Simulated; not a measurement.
ZrSe₃, before and after

Recipe of this trial structure of ZrSe₃: random cell by space group and Wyckoff sites (P3m1, No. 156). Lengths were set from tabulated atomic sizes, so they are only a guess.

start.cif

```cif
data_structure
_symmetry_space_group_name_H-M 'P 1'
_symmetry_Int_Tables_number 1
_cell_length_a 5.7509
_cell_length_b 5.7509
_cell_length_c 4.3889
_cell_angle_alpha 90.000
_cell_angle_beta 90.000
_cell_angle_gamma 120.000
_cell_volume 125.71
loop_
_atom_site_label
_atom_site_type_symbol
_atom_site_fract_x
_atom_site_fract_y
_atom_site_fract_z
_atom_site_occupancy
Zr1 Zr 0.66667 0.33333 0.25213 1
Se1 Se 0.54826 0.45174 0.93230 1
Se2 Se 0.54826 0.09652 0.93230 1
Se3 Se 0.90348 0.45174 0.93230 1
```

The calculation used DFT PBE, scalar-relativistic, plane waves, PAW. Cutoff 420 eV, Gaussian smearing, Γ-centred meshes. Cell and atoms relax first on a coarse mesh and then on a finer one. In between, the cell is made exact in the group found at 0.06 Å. In metals the finer mesh still leaves noise of several meV/atom or more. The steps can't lower the symmetry of their start. No spin polarisation in the relaxation; trial moments died out in a coarse test.

end.cif

```cif
data_structure
_symmetry_space_group_name_H-M 'P 1'
_symmetry_Int_Tables_number 1
_cell_length_a 6.3590
_cell_length_b 6.3590
_cell_length_c 3.6942
_cell_angle_alpha 90.000
_cell_angle_beta 90.000
_cell_angle_gamma 120.000
_cell_volume 129.37
loop_
_atom_site_label
_atom_site_type_symbol
_atom_site_fract_x
_atom_site_fract_y
_atom_site_fract_z
_atom_site_occupancy
Zr1 Zr 0.66667 0.33333 0.00000 1
Se1 Se 0.49051 0.50949 0.50000 1
Se2 Se 0.49051 0.98101 0.50000 1
Se3 Se 0.01899 0.50949 0.50000 1
```

The symmetry goes from P3m1 (No. 156) to P-6m2 (No. 187). The volume per atom grows by 2.9 %, from 31.4 to 32.3 Å³. The shortest distance goes from 1.83 Å (Zr–Se) to 2.68 Å (Zr–Se). The energy falls by about 7.8 eV/atom (the start's value is from the coarse mesh). The end is written in a standard setting, so origin, axes and order of atoms can differ from the start's.

| Property | Result |
| --- | --- |
| Volume per atom | 32.34 Å³ |
| Density | 4.21 g/cm³ |
| Formation energy | −0.67 eV/atom |
| Gap on the 12×12×12 mesh of the 4-atom cell | 0 eV (a metal) |

Energies over the elements count from the elements' standard structures at the same level, with no fitted energy shifts.

The last run used Gaussian smearing of 0.10 eV. The reference form of Se is held partly by dispersion forces, which this level lacks. Symmetry constrained the relaxation, so the result can be a saddle point. In all, the 4 runs took 6.1 min on 1 thread of AMD EPYC 7R43 64-Core Processor (Zen 3) (shared host). Another cell of ZrSe3 relaxed alike, in P2_1/m (a cell as deposited in COD), lies 0.40 eV/atom lower, so this cell isn't the stable form at this level.
